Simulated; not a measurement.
**RbCl: energies, forces and stress near the listed structure**

Aim: see how energy, forces, stress and gap of RbCl answer to further strains and shifts, swapped elements, distortions that keep the symmetry. Nothing is relaxed unless a step says so.

Computed with an electronic-structure code (DFT PBEsol, scalar-relativistic, plane waves, PAW, unless a step's input says otherwise).

## Step 1: The structure to begin with

Symmetry: Pm-3m, No. 221, cubic system. Conventional cell: a = 3.936 Å, b = 3.936 Å, c = 3.936 Å, α = 90.00°, β = 90.00°, γ = 90.00°. Rb (site symmetry m-3m) is surrounded by 8 Cl at 3.41 Å. Cl (site symmetry m-3m) is surrounded by 8 Rb at 3.41 Å.

As a file:

```cif
data_structure
_symmetry_space_group_name_H-M 'Pm-3m'
_symmetry_Int_Tables_number 221
_cell_length_a 3.9360
_cell_length_b 3.9360
_cell_length_c 3.9360
_cell_angle_alpha 90.000
_cell_angle_beta 90.000
_cell_angle_gamma 90.000
_cell_volume 60.98
loop_
_atom_site_label
_atom_site_type_symbol
_atom_site_symmetry_multiplicity
_atom_site_Wyckoff_symbol
_atom_site_fract_x
_atom_site_fract_y
_atom_site_fract_z
_atom_site_occupancy
Rb1 Rb 1 a 0.00000 0.00000 0.00000 1
Cl1 Cl 1 b 0.50000 0.50000 0.50000 1
```

The structure comes from the Materials Project (structure only).

## Step 2: A distortion that keeps the symmetry

What differs from the listed cell: strain xx, yy, zz, yz, xz, xy = +3.3, +3.3, +3.3, +0.0, +0.0, +0.0 %.

Input file input.yaml:

```yaml
crystal:
  lattice:
    - [4.0652277815, 0.0, 0.0]
    - [0.0, 4.0652277815, 0.0]
    - [0.0, 0.0, 4.0652277815]
  atoms:
    - { symbol: Rb, position: [0.0, 0.0, 0.0] }
    - { symbol: Cl, position: [0.5, 0.5, 0.5] }
basis:
  ecutwfc: 420
kpoints:
  mp_grid: { grid: [6, 6, 6] }
hamiltonian:
  xc: pbesol
scf:
  occupations: { method: gaussian, width: 0.02 }
output:
  forces: true
  stress: true
  eigenvalues: true
```

Launch:

```sh
> dft run input.yaml --threads 1 --pin off --max-ram 1331MiB --backend cpu --events-out ev --progress --plain --runs-dir out
```

The program printed (excerpt; [...] marks lines left out):

```text
Warning: RAYON_NUM_THREADS=1 ignored (pool sized by the plan → 1); use --threads N
[...]
Pseudopotentials: kind: paw
Pseudopotential: Rb, paw, valence charge 9, recommended cutoff 420 eV (normal), Rb.paw
Pseudopotential: Cl, paw, valence charge 7, recommended cutoff 420 eV (normal), Cl.paw
Functional definition: PBEsol
[...]
Crystal: 2 atoms, lattice volume = 67.182 Å³
Basis set: ecut = 420 eV, 1357 PW (Γ), exchange–correlation on 60×60×60 points (8 copies of the dense FFT grid, shifted against one another)
Bands: 12, of which v1, the nominal top of the filled ones, is band 8 counted from 1 (7 counted from 0)
Symmetry: 48 space group operations
Space group: Pm-3m (ITA 221), of the structure as read, at distance tolerance 4.1e-5 Å
k-points: 20 of 216
[...]
SCF iter   1: F=—  HF=-4281.559512 eV  |F-HF|=—  |Δ(HF+E_count)|=         —  Δρ=3.12e-3  dr2=1.08e-2  ethr=1.77e-3  ⟨swp⟩=8.6  Hψ=1734  notcnv=0
[...]
SCF iter   6: F=-4281.556847 eV  HF=-4281.556847 eV  |F-HF|=1.20e-9  |Δ(HF+E_count)|=   1.03e-7  Δρ=1.64e-6  dr2=3.71e-9  ethr=5.02e-10  ⟨swp⟩=3.0  Hψ=1006  notcnv=0
[...]
SCF converged after 6 iterations
Free energy (F): -4281.556847 eV
[...]
E sigma→0 (E₀):  -4281.556847 eV
Fermi energy:    3.995324 eV
[...]
--- Forces (eV/Å), atoms counted from 1 ---
  atom   1  Rb    -0.00000000     0.00000000     0.00000000
  atom   2  Cl     0.00000000     0.00000000     0.00000000
[...]
--- Stress (GPa, compression-positive) ---
       -1.915089       0.000000       0.000000
        0.000000      -1.915089       0.000000
        0.000000       0.000000      -1.915089
  P = ⅓ Tr σ = -1.9151 GPa (-19.151 kbar)
--- Band table (eV; the first three rows and the last of 20) ---
  k-point 0: bands = ["-22.8786", "-10.4380", "-6.8275", "-6.8275", "-6.8275", "1.6980", "1.6980", "1.6980", "6.1915", "7.9692", "7.9692", "12.3913"]
[...]
```

Wall time 2.7 s (1 thread of an x86-64 CPU, shared host); peak memory 0.32 GiB.

## Step 3: Variant: mp_grid.grid [2, 2, 2]

Changes to input.yaml since step 2:

```diff
@@ -11,3 +11,3 @@
 kpoints:
-  mp_grid: { grid: [6, 6, 6] }
+  mp_grid: { grid: [2, 2, 2] }
 hamiltonian:
@@ -18,3 +18,3 @@
   forces: true
+  eigenvalues: true
   stress: true
-  eigenvalues: true
```

Launch:

```sh
> dft run input.yaml --threads 1 --pin off --max-ram 1331MiB --backend cpu --events-out ev --progress --plain --runs-dir out
```

The program printed (excerpt; [...] marks lines left out):

```text
Warning: RAYON_NUM_THREADS=1 ignored (pool sized by the plan → 1); use --threads N
[...]
Pseudopotentials: kind: paw
Pseudopotential: Rb, paw, valence charge 9, recommended cutoff 420 eV (normal), Rb.paw
Pseudopotential: Cl, paw, valence charge 7, recommended cutoff 420 eV (normal), Cl.paw
Functional definition: PBEsol
[...]
Crystal: 2 atoms, lattice volume = 67.182 Å³
Basis set: ecut = 420 eV, 1357 PW (Γ), exchange–correlation on 60×60×60 points (8 copies of the dense FFT grid, shifted against one another)
Bands: 12, of which v1, the nominal top of the filled ones, is band 8 counted from 1 (7 counted from 0)
Symmetry: 48 space group operations
Space group: Pm-3m (ITA 221), of the structure as read, at distance tolerance 4.1e-5 Å
k-points: 4 of 8
[...]
SCF iter   1: F=—  HF=-4281.420656 eV  |F-HF|=—  |Δ(HF+E_count)|=         —  Δρ=1.08e-3  dr2=4.43e-4  ethr=1.77e-3  ⟨swp⟩=7.0  Hψ=317  notcnv=0
[...]
SCF iter   6: F=-4281.420938 eV  HF=-4281.420938 eV  |F-HF|=1.49e-9  |Δ(HF+E_count)|=   8.67e-9  Δρ=1.99e-6  dr2=2.17e-9  ethr=4.00e-10  ⟨swp⟩=3.0  Hψ=190  notcnv=0
[...]
SCF converged after 6 iterations
Free energy (F): -4281.420938 eV
[...]
E sigma→0 (E₀):  -4281.420938 eV
Fermi energy:    4.068038 eV
[...]
--- Forces (eV/Å), atoms counted from 1 ---
  atom   1  Rb     0.00000000    -0.00000000    -0.00000000
  atom   2  Cl    -0.00000000     0.00000000     0.00000000
[...]
--- Stress (GPa, compression-positive) ---
       -1.152322       0.000000       0.000000
        0.000000      -1.152322      -0.000000
        0.000000      -0.000000      -1.152322
  P = ⅓ Tr σ = -1.1523 GPa (-11.523 kbar)
--- Band table (eV) ---
  k-point 0: bands = ["-22.9072", "-10.3141", "-6.8547", "-6.8547", "-6.8547", "1.8026", "1.8026", "1.8026", "6.2294", "7.9900", "7.9900", "12.3878"]
[...]
```

Run time: 1.4 s. Hardware: 1 thread of an x86-64 CPU, shared host; peak memory 0.29 GiB.

| run | ending | energy change | pressure (GPa) | gap (eV) | force (eV/Å) | cycles | time |
| --- | --- | --- | --- | --- | --- | --- | --- |
| step 2 | converged | 0 | -1.9 | 4.39 | 0.00 | 6 | 2.7 s |
| variant | converged | +68.0 meV/atom | -1.2 | 4.32 | 0.00 | 6 | 1.4 s |

Changing the k-point mesh moves the energy by +68.0 meV/atom, and the pressure goes from -1.9 to -1.2 GPa and the gap on the mesh goes from 4.39 to 4.32 eV. The energy is not variational in the mesh, so the sign tells nothing. A gap read on a mesh depends on which points the mesh holds, and a coarse mesh shifts the density too. Cost: 1.4 s against 2.7 s. The variant is not converged in its settings.

## Step 4: One element swapped, cell strained: Rb → Cs, first probe

What differs from the listed cell: Cs takes all sites of Rb, and lengths are scaled by 1.045 as a first guess of the size; strain xx, yy, zz, yz, xz, xy = +4.7, +4.7, +4.7, +0.0, +0.0, +0.0 %.

Input file input.yaml:

```yaml
crystal:
  lattice:
    - [4.305293673, 0.0, 0.0]
    - [0.0, 4.305293673, 0.0]
    - [0.0, 0.0, 4.305293673]
  atoms:
    - { symbol: Cs, position: [0.0, 0.0, 0.0] }
    - { symbol: Cl, position: [0.5, 0.5, 0.5] }
basis:
  ecutwfc: 420
kpoints:
  mp_grid: { grid: [4, 4, 4] }
hamiltonian:
  xc: pbesol
scf:
  occupations: { method: gaussian, width: 0.1 }
output:
  forces: true
  stress: true
  eigenvalues: true
```

Launch:

```sh
> dft run input.yaml --threads 1 --pin off --max-ram 1331MiB --backend cpu --events-out ev --progress --plain --runs-dir out
```

The program printed (excerpt; [...] marks lines left out):

```text
[...]
SCF converged after 6 iterations
Free energy (F): -6650.428528 eV
[...]
E sigma→0 (E₀):  -6650.428528 eV
Fermi energy:    4.176387 eV
[...]
--- Forces (eV/Å), atoms counted from 1 ---
  atom   1  Cs    -0.00000000     0.00000000     0.00000000
  atom   2  Cl     0.00000000    -0.00000000     0.00000000
[...]
--- Stress (GPa, compression-positive) ---
       -1.996972       0.000000       0.000000
        0.000000      -1.996972       0.000000
        0.000000       0.000000      -1.996972
  P = ⅓ Tr σ = -1.9970 GPa (-19.970 kbar)
--- Band table (eV; the first three rows and the last of 10) ---
  k-point 0: bands = ["-17.6705", "-10.0915", "-4.2120", "-4.2120", "-4.2120", "1.9039", "1.9039", "1.9039", "6.4462", "7.2724", "7.2724", "11.4210"]
[...]
```

Wall time 1.9 s (1 thread of an x86-64 CPU, shared host); peak memory 0.32 GiB.

## Step 5: Substitution of an element, cell strained: Rb → Cs

Changes to input.yaml since step 4:

```diff
@@ -11,3 +11,3 @@
 kpoints:
-  mp_grid: { grid: [4, 4, 4] }
+  mp_grid: { grid: [6, 6, 6] }
 hamiltonian:
@@ -15,3 +15,3 @@
 scf:
-  occupations: { method: gaussian, width: 0.1 }
+  occupations: { method: gaussian, width: 0.02 }
 output:
```

Launch:

```sh
> dft run input.yaml --threads 1 --pin off --max-ram 1331MiB --backend cpu --events-out ev --progress --plain --runs-dir out
```

The program printed (excerpt; [...] marks lines left out):

```text
Warning: RAYON_NUM_THREADS=1 ignored (pool sized by the plan → 1); use --threads N
[...]
Pseudopotentials: kind: paw
Pseudopotential: Cs, paw, valence charge 9, recommended cutoff 420 eV (normal), Cs.paw
Pseudopotential: Cl, paw, valence charge 7, recommended cutoff 420 eV (normal), Cl.paw
Functional definition: PBEsol
[...]
Crystal: 2 atoms, lattice volume = 79.801 Å³
Basis set: ecut = 420 eV, 1551 PW (Γ), exchange–correlation on 60×60×60 points (8 copies of the dense FFT grid, shifted against one another)
Bands: 12, of which v1, the nominal top of the filled ones, is band 8 counted from 1 (7 counted from 0)
Symmetry: 48 space group operations
Space group: Pm-3m (ITA 221), of the structure as read, at distance tolerance 4.3e-5 Å
k-points: 20 of 216
[...]
SCF iter   1: F=—  HF=-6650.431202 eV  |F-HF|=—  |Δ(HF+E_count)|=         —  Δρ=2.87e-3  dr2=1.14e-2  ethr=1.77e-3  ⟨swp⟩=8.3  Hψ=1758  notcnv=0
[...]
SCF iter   6: F=-6650.428874 eV  HF=-6650.428874 eV  |F-HF|=2.05e-9  |Δ(HF+E_count)|=   5.88e-8  Δρ=1.13e-6  dr2=7.40e-10  ethr=1.37e-10  ⟨swp⟩=3.4  Hψ=1181  notcnv=0
[...]
SCF converged after 6 iterations
Free energy (F): -6650.428874 eV
[...]
E sigma→0 (E₀):  -6650.428874 eV
Fermi energy:    4.174662 eV
[...]
--- Forces (eV/Å), atoms counted from 1 ---
  atom   1  Cs     0.00000000     0.00000000     0.00000000
  atom   2  Cl     0.00000000     0.00000000    -0.00000000
[...]
--- Stress (GPa, compression-positive) ---
       -1.999345       0.000000       0.000000
        0.000000      -1.999345       0.000000
        0.000000       0.000000      -1.999345
  P = ⅓ Tr σ = -1.9993 GPa (-19.993 kbar)
--- Band table (eV; the first three rows and the last of 20) ---
  k-point 0: bands = ["-17.6703", "-10.0923", "-4.2119", "-4.2119", "-4.2119", "1.9032", "1.9032", "1.9032", "6.4460", "7.2723", "7.2723", "11.4210"]
[...]
```

Run time: 3 s. Hardware: 1 thread of an x86-64 CPU, shared host; peak memory 0.34 GiB.

[end of part 1 of 2]
